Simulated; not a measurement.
**Sr3ScB3O9: checks on the settings of a gradient run**

More tests of how the quadrupolar parameters of Sr3ScB3O9 respond to changes of cell, atoms or settings. The cell is a COD entry. Its positions were relaxed in an earlier run. Planned: a check of ecutwfc with hubbard; a check of algorithm with beta.

Program: an electronic-structure code. Level of theory: DFT, PBE, plane-wave PAW, default files, scalar-relativistic, as far as a step names no other. These are calculated values, not measurements.

1 further run of the same task is left out (it didn't finish).

### Step 1. The structure to begin with

Symmetry: R-3, No. 148, trigonal system. The conventional cell has a = 12.135 Å, b = 12.135 Å, c = 9.184 Å, α = 90.00°, β = 90.00°, γ = 120.00°. Around Sr (site symmetry 1) lie 9 O at 2.50 to 2.85 Å. Sc (site symmetry -3) is surrounded by 6 O at 2.08 Å. Sc (site symmetry -3) has 6 O at 2.14 Å as nearest neighbours. B (site symmetry 1) is surrounded by 3 O at 1.37 to 1.39 Å. Around O (site symmetry 1) lie 1 B at 1.39 Å. O (site symmetry 1) is surrounded by 1 B at 1.37 Å.

Coordinates:

```
CELL_PARAMETERS angstrom
6.06750 3.50307 3.06133
-6.06750 3.50307 3.06133
0.00000 -7.00615 3.06133
ATOMIC_POSITIONS crystal
Sr 0.34887 0.73872 0.83804
Sr 0.83804 0.34887 0.73872
Sr 0.73872 0.83804 0.34887
Sr 0.65113 0.26128 0.16196
Sr 0.16196 0.65113 0.26128
Sr 0.26128 0.16196 0.65113
Sc 0.50000 0.50000 0.50000
Sc 0.00000 0.00000 0.00000
B 0.96027 0.71010 0.62968
B 0.62968 0.96027 0.71010
B 0.71010 0.62968 0.96027
B 0.03973 0.28990 0.37032
B 0.37032 0.03973 0.28990
B 0.28990 0.37032 0.03973
O 0.01656 0.73967 0.82681
O 0.82681 0.01656 0.73967
O 0.73967 0.82681 0.01656
O 0.98344 0.26033 0.17319
O 0.17319 0.98344 0.26033
O 0.26033 0.17319 0.98344
O 0.19074 0.44553 0.92055
O 0.92055 0.19074 0.44553
O 0.44553 0.92055 0.19074
O 0.80926 0.55447 0.07945
O 0.07945 0.80926 0.55447
O 0.55447 0.07945 0.80926
O 0.43344 0.49312 0.21551
O 0.21551 0.43344 0.49312
O 0.49312 0.21551 0.43344
O 0.56656 0.50688 0.78449
O 0.78449 0.56656 0.50688
O 0.50688 0.78449 0.56656
```

The earlier run gave: gap on the mesh 4.75 eV, largest force 0.019 eV/Å, pressure 2.5 GPa.

Site by site (atoms counted from 1):

| site | atoms | first shell | V_zz (10²¹ V/m²) | η | C_Q (MHz) |
| --- | --- | --- | --- | --- | --- |
| Sr | 1, 2, 3, 4, … | 9 O at 2.50–2.85 Å | -4.41 | 0.51 | -32.5 (⁸⁷Sr) |
| Sc7 | 7 | 6 O at 2.08 Å | 1.33 | 0.00 | -7.10 (⁴⁵Sc) |
| Sc8 | 8 | 6 O at 2.14 Å | -1.09 | 0.00 | 5.78 (⁴⁵Sc) |
| B | 9, 10, 11, 12, … | 3 O at 1.37–1.39 Å | 2.56 | 0.17 | 2.51 (¹¹B) |
| O15 | 15, 16, 17, 18, … | 1 B at 1.39 Å, 1 Sc at 2.14 Å, angle 114°; also 2 Sr at 2.52–2.76 Å | -5.83 | 0.76 | 3.61 (¹⁷O) |
| O21 | 21, 22, 23, 24, … | 1 B at 1.37 Å; also 4 Sr at 2.50–2.85 Å | -6.20 | 0.45 | 3.83 (¹⁷O) |
| O27 | 27, 28, 29, 30, … | 1 B at 1.39 Å, 1 Sc at 2.08 Å, angle 135°; also 3 Sr at 2.71–2.76 Å | -5.58 | 0.80 | 3.45 (¹⁷O) |

C_Q = eQV_zz/h, which is 24.18 MHz for Q = 1 b and V_zz = 10²¹ V/m²; η = (V_xx − V_yy)/V_zz. Quadrupole moments are those of Pyykkö's year-2017 table.

### Step 2. Settings changed: basis.ecutwfc = 600 eV, hamiltonian.hubbard changed

input.yaml

```yaml
crystal:
  lattice:
    - [6.0675, 3.5030727583, 3.0613333333]
    - [-6.0675, 3.5030727583, 3.0613333333]
    - [0.0, -7.0061455166, 3.0613333333]
  atoms:
    - { symbol: Sr, position: [0.3488668571, 0.7387207458, 0.838038131] }
    - { symbol: Sr, position: [0.838038131, 0.3488668571, 0.7387207458] }
    - { symbol: Sr, position: [0.7387207458, 0.838038131, 0.3488668571] }
    - { symbol: Sr, position: [0.6511331429, 0.2612792542, 0.161961869] }
    - { symbol: Sr, position: [0.161961869, 0.6511331429, 0.2612792542] }
    - { symbol: Sr, position: [0.2612792542, 0.161961869, 0.6511331429] }
    - { symbol: Sc, position: [0.5, 0.5, 0.5] }
    - { symbol: Sc, position: [0.0, 0.0, 0.0] }
    - { symbol: B, position: [0.9602730133, 0.7100950394, 0.6296776502] }
    - { symbol: B, position: [0.6296776502, 0.9602730133, 0.7100950394] }
    - { symbol: B, position: [0.7100950394, 0.6296776502, 0.9602730133] }
    - { symbol: B, position: [0.0397269867, 0.2899049606, 0.3703223498] }
    - { symbol: B, position: [0.3703223498, 0.0397269867, 0.2899049606] }
    - { symbol: B, position: [0.2899049606, 0.3703223498, 0.0397269867] }
    - { symbol: O, position: [0.0165586653, 0.7396675772, 0.8268116674] }
    - { symbol: O, position: [0.8268116674, 0.0165586653, 0.7396675772] }
    - { symbol: O, position: [0.7396675772, 0.8268116674, 0.0165586653] }
    - { symbol: O, position: [0.9834413347, 0.2603324228, 0.1731883326] }
    - { symbol: O, position: [0.1731883326, 0.9834413347, 0.2603324228] }
    - { symbol: O, position: [0.2603324228, 0.1731883326, 0.9834413347] }
    - { symbol: O, position: [0.1907423011, 0.4455272058, 0.9205534372] }
    - { symbol: O, position: [0.9205534372, 0.1907423011, 0.4455272058] }
    - { symbol: O, position: [0.4455272058, 0.9205534372, 0.1907423011] }
    - { symbol: O, position: [0.8092576989, 0.5544727942, 0.0794465628] }
    - { symbol: O, position: [0.0794465628, 0.8092576989, 0.5544727942] }
    - { symbol: O, position: [0.5544727942, 0.0794465628, 0.8092576989] }
    - { symbol: O, position: [0.4334428721, 0.4931179951, 0.2155055671] }
    - { symbol: O, position: [0.2155055671, 0.4334428721, 0.4931179951] }
    - { symbol: O, position: [0.4931179951, 0.2155055671, 0.4334428721] }
    - { symbol: O, position: [0.5665571279, 0.5068820049, 0.7844944329] }
    - { symbol: O, position: [0.7844944329, 0.5665571279, 0.5068820049] }
    - { symbol: O, position: [0.5068820049, 0.7844944329, 0.5665571279] }
kpoints:
  mp_grid: { grid: [3, 3, 3] }
scf:
  occupations: { method: fermi_dirac, width: 0.02 }
hamiltonian:
  xc: pbe
  pseudopotentials: { kind: paw }
  hubbard: { sites: [{ species: Sc, l: d, u_eff: 3.0 }], double_counting: fll }
output:
  forces: true
  stress: true
  populations: true
  efg:
    quadrupole_moments_barn: { Sr: 0.305, Sc: -0.22, B: 0.04059, O: -0.02558 }
    contact_densities: true
basis:
  ecutwfc: "600 eV"
```

Command:

```
$ dft run input.yaml --threads 1 --pin off --max-ram 3072MiB --backend cpu --events-out ev --progress --plain --runs-dir out
```

The log of the run:

```text
Warning: RAYON_NUM_THREADS=1 ignored (pool sized by the plan → 1); use --threads N
Sr: projections on atomic orbitals take those of the free atom [Ar 3d10] 4s2 4p6 5s2, of charge +0.00 (hamiltonian.pseudopotentials.projection_atoms); the dataset's partial waves leave at most 2.8e-6 of an orbital's norm unspanned inside its sphere
Sc: projections on atomic orbitals take those of the free atom [Ne] 3s2 3p6 3d1 4s2, of charge +0.00 (hamiltonian.pseudopotentials.projection_atoms); the dataset's partial waves leave at most 3.7e-7 of an orbital's norm unspanned inside its sphere
B: projections on atomic orbitals take those of the free atom [He] 2s2 2p1, of charge +0.00 (hamiltonian.pseudopotentials.projection_atoms); the dataset's partial waves leave at most 3.0e-9 of an orbital's norm unspanned inside its sphere
O: projections on atomic orbitals take those of the free atom [He] 2s2 2p4, of charge +0.00 (hamiltonian.pseudopotentials.projection_atoms); the dataset's partial waves leave at most 1.9e-8 of an orbital's norm unspanned inside its sphere
Sr: output.efg is read without spin–orbit coupling, which moves field gradients at and beside such atoms by some per cent and up to a factor of two; PAW files take it under magnetization.noncollinear and magnetization.spin_orbit
Engine: dft, aarch64-unknown-linux-gnu
Pseudopotentials: kind: paw
Pseudopotential: Sr, paw, valence charge 10, recommended cutoff 420 eV (normal), Sr.paw
Pseudopotential: Sc, paw, valence charge 11, recommended cutoff 420 eV (normal), Sc.paw
Pseudopotential: B, paw, valence charge 3, recommended cutoff 420 eV (normal), B.paw
Pseudopotential: O, paw, valence charge 6, recommended cutoff 420 eV (normal), O.paw
Functional definition: PBE
  parameter kappa = 0.804
  parameter beta = 0.06672455060314922
  exchange = pbe_x(kappa = kappa, mu = beta*pi^2/3)
  correlation = pbe_c(beta = beta)
Crystal: 32 atoms, lattice volume = 390.410 Å³
Basis set: ecut = 600 eV, 13039 PW (Γ), exchange–correlation on 128×128×128 points (8 copies of the dense FFT grid, shifted against one another)
Bands: 136, of which v1, the nominal top of the filled ones, is band 104 counted from 1 (103 counted from 0)
Symmetry: 6 space group operations
Space group: R-3 (ITA 148), of the structure as read, at distance tolerance 7.3e-5 Å
k-points: 6 of 27
Non-local potential: Sr, projectors of the file, l = 0: 3, l = 1: 2, l = 2: 2
Non-local potential: Sc, projectors of the file, l = 0: 3, l = 1: 2, l = 2: 3, l = 3: 1
Non-local potential: B, projectors of the file, l = 0: 2, l = 1: 2, l = 2: 1
Non-local potential: O, projectors of the file, l = 0: 2, l = 1: 2, l = 2: 1
PAW form: soft (Blöchl's): semilocal exchange-correlation on the pseudo side does not see the compensation charge
PAW one-centre angular grid: Sr, 110 points (default); XC on 64 Gauss nodes
PAW one-centre angular grid: Sc, 590 points (default); XC on 64 Gauss nodes
PAW one-centre angular grid: B, 110 points (default); XC on 64 Gauss nodes
PAW one-centre angular grid: O, 110 points (default); XC on 64 Gauss nodes
Initial density: superposition of atomic densities (chi_scale 0.1, normalization cell, long waves of neutral atoms under a Hubbard term (reshape's long-wave potential 0.09 eV rms, cloud 2.61 Å wide))
Initial wavefunctions: pseudopotential atomic-orbital guess
Functional: x = pbe(κ = 0.804, μ = 0.2195149727645171), c = pbe(β = 0.06672455060314922)
SCF iter   1: F=—  HF=-36737.515272 eV  |F-HF|=—  |Δ(HF+E_count)|=         —  Δρ=6.22e-2  dr2=1.82e1  ethr=3.10e-3  ⟨swp⟩=8.3  Hψ=4454  notcnv=0  defer=71
preconditioner: auto → Resta (q_TF=auto, 2.456 Å⁻¹)  ε∞=3.8  [insulator: Δε(μ)=4.852 eV  Ē_g=14.954 eV  σ=0.020 eV  W_gap=1.00  n_scr=92 (ndim 8)  ℏωp=25.2 eV  f_vac=0.000  D(μ)=0.00/eV (n_scr^D=0)  ε∞_Penn≈3.8]
SCF iter   2: F=—  HF=-36733.524534 eV  |F-HF|=—  |Δ(HF+E_count)|=    3.99e0  Δρ=3.50e-2  dr2=5.57e0  ethr=3.10e-3  ⟨swp⟩=3.0  Hψ=1461  notcnv=0  defer=146
SCF iter   3: F=—  HF=-36732.347407 eV  |F-HF|=—  |Δ(HF+E_count)|=    1.18e0  Δρ=1.58e-2  dr2=8.89e-1  ethr=2.68e-3  ⟨swp⟩=3.7  Hψ=1380  notcnv=0  defer=146
SCF iter   4: F=—  HF=-36732.195698 eV  |F-HF|=—  |Δ(HF+E_count)|=   1.52e-1  Δρ=4.71e-3  dr2=6.49e-2  ethr=4.27e-4  ⟨swp⟩=2.8  Hψ=1451  notcnv=0  defer=150
SCF iter   5: F=—  HF=-36732.226083 eV  |F-HF|=—  |Δ(HF+E_count)|=   3.04e-2  Δρ=1.10e-3  dr2=4.66e-3  ethr=3.12e-5  ⟨swp⟩=2.8  Hψ=1470  notcnv=0  defer=153
SCF iter   6: F=—  HF=-36732.228641 eV  |F-HF|=—  |Δ(HF+E_count)|=   2.56e-3  Δρ=6.48e-4  dr2=1.36e-3  ethr=2.24e-6  ⟨swp⟩=2.5  Hψ=1324  notcnv=0  defer=153
SCF iter   7: F=—  HF=-36732.229068 eV  |F-HF|=—  |Δ(HF+E_count)|=   4.26e-4  Δρ=3.08e-4  dr2=3.10e-4  ethr=6.52e-7  ⟨swp⟩=2.0  Hψ=1203  notcnv=0  defer=153
SCF iter   8: F=—  HF=-36732.229132 eV  |F-HF|=—  |Δ(HF+E_count)|=   6.39e-5  Δρ=6.80e-5  dr2=1.84e-5  ethr=1.49e-7  ⟨swp⟩=2.0  Hψ=1209  notcnv=0  defer=153
SCF iter   9: F=—  HF=-36732.229963 eV  |F-HF|=—  |Δ(HF+E_count)|=   8.32e-4  Δρ=1.24e-5  dr2=6.63e-7  ethr=8.85e-9  ⟨swp⟩=2.0  Hψ=1302  notcnv=0  defer=153
SCF iter  10: F=-36732.229964 eV  HF=-36732.229964 eV  |F-HF|=1.24e-8  |Δ(HF+E_count)|=   9.77e-7  Δρ=2.54e-6  dr2=2.52e-8  ethr=4.81e-11  ⟨swp⟩=18.2  Hψ=5677  notcnv=0
SCF 1 converged in 10 iterations: F = -36732.229964 eV  dr2 = 2.52e-8
SCF converged after 10 iterations
Free energy (F): -36732.229964 eV
Harris-Foulkes:  -36732.229964 eV  (|F-HF|=1.24e-8)
Internal energy: -36732.229964 eV  (E = F + TS)
E sigma→0 (E₀):  -36732.229964 eV
Fermi energy:    9.453229 eV
--- Per-component energies (eV) ---
[... 16 lines left out ...]
--- Forces (eV/Å), atoms counted from 1 ---
  atom   1  Sr    -0.00947992    -0.01637146     0.01565943
  atom   2  Sr     0.01891806    -0.00002412     0.01565943
  atom   3  Sr    -0.00943814     0.01639558     0.01565943
  atom   4  Sr     0.00947992     0.01637146    -0.01565943
  atom   5  Sr    -0.01891806     0.00002412    -0.01565943
  atom   6  Sr     0.00943814    -0.01639558    -0.01565943
  atom   7  Sc     0.00000000    -0.00000000     0.00000000
  atom   8  Sc     0.00000000     0.00000000     0.00000000
  atom   9  B     -0.00147527    -0.03363432    -0.02748224
  atom  10  B      0.02986581     0.01553954    -0.02748224
  atom  11  B     -0.02839054     0.01809478    -0.02748224
  atom  12  B      0.00147527     0.03363432     0.02748224
  atom  13  B     -0.02986581    -0.01553954     0.02748224
  atom  14  B      0.02839054    -0.01809478     0.02748224
  atom  15  O      0.11199985     0.02802138    -0.10929402
  atom  16  O     -0.08026715     0.08298402    -0.10929402
  atom  17  O     -0.03173269    -0.11100540    -0.10929402
  atom  18  O     -0.11199985    -0.02802138     0.10929402
  atom  19  O      0.08026715    -0.08298402     0.10929402
  atom  20  O      0.03173269     0.11100540     0.10929402
  atom  21  O     -0.01422627     0.00345886    -0.01416193
  atom  22  O      0.00411768    -0.01404974    -0.01416193
  atom  23  O      0.01010859     0.01059088    -0.01416193
  atom  24  O      0.01422627    -0.00345886     0.01416193
  atom  25  O     -0.00411768     0.01404974     0.01416193
  atom  26  O     -0.01010859    -0.01059088     0.01416193
  atom  27  O     -0.04578970     0.15664310    -0.07187151
  atom  28  O     -0.11276206    -0.11797659    -0.07187151
  atom  29  O      0.15855176    -0.03866651    -0.07187151
  atom  30  O      0.04578970    -0.15664310     0.07187151
  atom  31  O      0.11276206     0.11797659     0.07187151
  atom  32  O     -0.15855176     0.03866651     0.07187151
  max |Σ_I F_I| component: 4.16e-17 eV/Å
--- Stress (GPa, compression-positive) ---
        3.151943       0.000007       0.000000
       -0.000007       3.151943       0.000000
        0.000000       0.000000       3.303933
  P = ⅓ Tr σ = 3.2026 GPa (32.026 kbar)
--- PAW observables at the nuclei: V_zz in 10²¹ V/m², potentials from the cell's mean, atoms counted from 1 ---
  atom   1  Sr V_zz =    -4.337552   η = 0.5337   by run symmetry: allowed   C_q = -31.9889 MHz
            electrostatic potential = -5509.765859 V   contact ρ = 401062.835113 e/Å³
  atom   2  Sr V_zz =    -4.337552   η = 0.5337   by run symmetry: allowed   C_q = -31.9889 MHz
            electrostatic potential = -5509.765859 V   contact ρ = 401062.835114 e/Å³
  atom   3  Sr V_zz =    -4.337552   η = 0.5337   by run symmetry: allowed   C_q = -31.9889 MHz
            electrostatic potential = -5509.765859 V   contact ρ = 401062.835115 e/Å³
  atom   4  Sr V_zz =    -4.337552   η = 0.5337   by run symmetry: allowed   C_q = -31.9889 MHz
            electrostatic potential = -5509.765859 V   contact ρ = 401062.835113 e/Å³
  atom   5  Sr V_zz =    -4.337552   η = 0.5337   by run symmetry: allowed   C_q = -31.9889 MHz
            electrostatic potential = -5509.765859 V   contact ρ = 401062.835114 e/Å³
  atom   6  Sr V_zz =    -4.337552   η = 0.5337   by run symmetry: allowed   C_q = -31.9889 MHz
            electrostatic potential = -5509.765859 V   contact ρ = 401062.835115 e/Å³
  atom   7  Sc V_zz =    +1.344132   η = 0.0000   by run symmetry: allowed   C_q = -7.1502 MHz
            electrostatic potential = -2368.263974 V   contact ρ = 48560.775967 e/Å³
  atom   8  Sc V_zz =    -1.067052   η = 0.0000   by run symmetry: allowed   C_q = +5.6763 MHz
            electrostatic potential = -2367.642369 V   contact ρ = 48560.220496 e/Å³
  atom   9  B  V_zz =    +2.573894   η = 0.1668   by run symmetry: allowed   C_q = +2.5262 MHz
            electrostatic potential = -324.924274 V   contact ρ = 486.632792 e/Å³
  atom  10  B  V_zz =    +2.573894   η = 0.1668   by run symmetry: allowed   C_q = +2.5262 MHz
            electrostatic potential = -324.924274 V   contact ρ = 486.632791 e/Å³
  atom  11  B  V_zz =    +2.573894   η = 0.1668   by run symmetry: allowed   C_q = +2.5262 MHz
            electrostatic potential = -324.924274 V   contact ρ = 486.632797 e/Å³
  atom  12  B  V_zz =    +2.573894   η = 0.1668   by run symmetry: allowed   C_q = +2.5262 MHz
            electrostatic potential = -324.924274 V   contact ρ = 486.632792 e/Å³
  atom  13  B  V_zz =    +2.573894   η = 0.1668   by run symmetry: allowed   C_q = +2.5262 MHz
            electrostatic potential = -324.924274 V   contact ρ = 486.632791 e/Å³
  atom  14  B  V_zz =    +2.573894   η = 0.1668   by run symmetry: allowed   C_q = +2.5262 MHz
            electrostatic potential = -324.924274 V   contact ρ = 486.632797 e/Å³
  atom  15  O  V_zz =    -6.057191   η = 0.7211   by run symmetry: allowed   C_q = +3.7465 MHz
            electrostatic potential = -623.768611 V   contact ρ = 2155.608481 e/Å³
  atom  16  O  V_zz =    -6.057191   η = 0.7211   by run symmetry: allowed   C_q = +3.7465 MHz
            electrostatic potential = -623.768611 V   contact ρ = 2155.608481 e/Å³
  atom  17  O  V_zz =    -6.057191   η = 0.7211   by run symmetry: allowed   C_q = +3.7465 MHz
            electrostatic potential = -623.768611 V   contact ρ = 2155.608481 e/Å³
  atom  18  O  V_zz =    -6.057191   η = 0.7211   by run symmetry: allowed   C_q = +3.7465 MHz
            electrostatic potential = -623.768611 V   contact ρ = 2155.608481 e/Å³
  atom  19  O  V_zz =    -6.057191   η = 0.7211   by run symmetry: allowed   C_q = +3.7465 MHz
            electrostatic potential = -623.768611 V   contact ρ = 2155.608481 e/Å³
  atom  20  O  V_zz =    -6.057191   η = 0.7211   by run symmetry: allowed   C_q = +3.7465 MHz
            electrostatic potential = -623.768611 V   contact ρ = 2155.608481 e/Å³
  atom  21  O  V_zz =    -6.187705   η = 0.4534   by run symmetry: allowed   C_q = +3.8272 MHz
            electrostatic potential = -623.952676 V   contact ρ = 2155.613760 e/Å³
  atom  22  O  V_zz =    -6.187705   η = 0.4534   by run symmetry: allowed   C_q = +3.8272 MHz
            electrostatic potential = -623.952676 V   contact ρ = 2155.613760 e/Å³
  atom  23  O  V_zz =    -6.187705   η = 0.4534   by run symmetry: allowed   C_q = +3.8272 MHz
            electrostatic potential = -623.952676 V   contact ρ = 2155.613760 e/Å³
  atom  24  O  V_zz =    -6.187705   η = 0.4534   by run symmetry: allowed   C_q = +3.8272 MHz
            electrostatic potential = -623.952676 V   contact ρ = 2155.613760 e/Å³
  atom  25  O  V_zz =    -6.187705   η = 0.4534   by run symmetry: allowed   C_q = +3.8272 MHz
            electrostatic potential = -623.952676 V   contact ρ = 2155.613760 e/Å³
  atom  26  O  V_zz =    -6.187705   η = 0.4534   by run symmetry: allowed   C_q = +3.8272 MHz
            electrostatic potential = -623.952676 V   contact ρ = 2155.613760 e/Å³
  atom  27  O  V_zz =    -5.689669   η = 0.7986   by run symmetry: allowed   C_q = +3.5192 MHz
            electrostatic potential = -623.618427 V   contact ρ = 2155.299945 e/Å³
  atom  28  O  V_zz =    -5.689669   η = 0.7986   by run symmetry: allowed   C_q = +3.5192 MHz
            electrostatic potential = -623.618427 V   contact ρ = 2155.299945 e/Å³
  atom  29  O  V_zz =    -5.689669   η = 0.7986   by run symmetry: allowed   C_q = +3.5192 MHz
            electrostatic potential = -623.618427 V   contact ρ = 2155.299945 e/Å³
  atom  30  O  V_zz =    -5.689669   η = 0.7986   by run symmetry: allowed   C_q = +3.5192 MHz
            electrostatic potential = -623.618427 V   contact ρ = 2155.299945 e/Å³
  atom  31  O  V_zz =    -5.689669   η = 0.7986   by run symmetry: allowed   C_q = +3.5192 MHz
            electrostatic potential = -623.618427 V   contact ρ = 2155.299945 e/Å³
  atom  32  O  V_zz =    -5.689669   η = 0.7986   by run symmetry: allowed   C_q = +3.5192 MHz
            electrostatic potential = -623.618427 V   contact ρ = 2155.299945 e/Å³
--- Band table (eV; the first three rows and the last of 6) ---
[... 4 lines left out ...]
Occupation matrices written to <dir>
--- Löwdin populations: 32 sites ---
  site symbol       q [e]
     0     Sr      8.2219
     1     Sr      8.2219
     2     Sr      8.2219
     3     Sr      8.2219
     4     Sr      8.2219
     5     Sr      8.2219
     6     Sc      9.7307
     7     Sc      9.5505
     8      B      2.5972
     9      B      2.5972
    10      B      2.5972
    11      B      2.5972
    12      B      2.5972
    13      B      2.5972
    14      O      6.7350
    15      O      6.7350
    16      O      6.7350
    17      O      6.7350
    18      O      6.7350
    19      O      6.7350
    20      O      6.8280
    21      O      6.8280
    22      O      6.8280
    23      O      6.8280
    24      O      6.8280
    25      O      6.8280
    26      O      6.7328
    27      O      6.7328
    28      O      6.7328
    29      O      6.7328
    30      O      6.7328
    31      O      6.7328
  spilling = 0.009758 (of n_electrons = 208.000000)
```

Wall time 92 s (1 thread of Arm Neoverse V1, shared host); peak memory 1.4 GiB.

At the end: gap on the mesh 5.10 eV, largest force 0.178 eV/Å, pressure 3.2 GPa.

Against step 1 (V_zz in 10²¹ V/m²):

```
site          atoms  V_zz, PBE relaxed  V_zz, new settings  η, PBE relaxed  η, new settings
  Sr     1, 2, 3, …              -4.41               -4.34            0.51             0.53
 Sc7              7               1.33                1.34            0.00             0.00
 Sc8              8              -1.09               -1.07            0.00             0.00
   B   9, 10, 11, …               2.56                2.57            0.17             0.17
 O15  15, 16, 17, …              -5.83               -6.06            0.76             0.72
 O21  21, 22, 23, …              -6.20               -6.19            0.45             0.45
 O27  27, 28, 29, …              -5.58               -5.69            0.80             0.80
```

The sizes of the gradients above 0.15 moved by 1.6 % in the median, 4 % at the site that moves most (small gradients counted from 0.15; O15, -5.83 to -6.06).

(Part 1 of 2 ends here.)
